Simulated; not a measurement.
A run of the program is set up as follows.

input.yaml

```yaml
crystal:
  lattice:
    - [0.0, 3.08, 3.08]
    - [3.08, 0.0, 3.08]
    - [3.08, 3.08, 0.0]
  atoms:
    - { symbol: Te, position: [0.5, 0.5, 0.5] }
    - { symbol: In, position: [0.0, 0.0, 0.0] }
kpoints:
  mp_grid: { grid: [6, 6, 6] }
scf:
  occupations: { method: fermi_dirac, width: 0.05 }
hamiltonian:
  xc: lda
  pseudopotentials: { kind: all_electron, lapw: { basis_error: 0.001 } }
output: {}
phonons:
  method: fd
  supercell: [1, 1, 1]
```

Potentials or basis: all-electron LAPW, scalar-relativistic.

Command:

```sh
$ dft run input.yaml --threads 1 --pin off --max-ram 3072MiB --backend cpu --events-out ev --progress --plain --runs-dir out
```

Task: What does it give for the highest phonon frequency at Γ?

Result: 84 cm⁻¹.

Task: Predict the band gap on the k mesh.

Result: None (metal or under the smearing width).

Phonon frequencies in cm⁻¹ (negative: imaginary):
```tsv
q point	frequencies
(0.000, 0.000, 0.000)	0 0 0 84 84 84
```

Caveat: a metal's response needs a denser mesh. Spin-orbit coupling is left out, which matters for the levels of Te.

The LDA phonon run behind this needed 32 s of wall time on one thread of Intel Xeon Platinum 8375C (Ice Lake), with a peak memory of 0.35 GiB. The host was shared, so the time is rough. The program was a development build.
